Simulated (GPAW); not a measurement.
ScS, 2 atoms in the cell. It takes space group Fm-3m (No. 225, cubic). The conventional cell has a = 5.166 Å, b = 5.166 Å, c = 5.166 Å, α = 90.00°, β = 90.00°, γ = 90.00°. Sc (site symmetry m-3m) is surrounded by 6 S at 2.58 Å. S (site symmetry m-3m) has 6 Sc at 2.58 Å as nearest neighbours. 

- Program: GPAW 26.7.0
- Task: single point
- Functional: PBE
- Potentials or basis: GPAW PAW data sets (gpaw-data 1.2.1)
- Cutoff: 600 eV
- Basis: pw
- k mesh: 9 × 9 × 9
- Occupations: fermi-dirac, width 0.05 eV
- Spin: no spin polarisation
- Maxiter: 150

Potentials or basis: GPAW PAW data sets (gpaw-data 1.2.1), pw.

Command:

```bash
$ OMP_NUM_THREADS=1 python run.py
```

Hardware: 1 thread of Arm Neoverse N1, on a shared host.

Task: How long does it take, and how much memory?

Result: Run time: 27 s on 1 thread of Arm Neoverse N1 (shared host), peak memory 0.15 GiB. Counts: scf iterations 9, plane waves 1167, bands 19, k points 35.
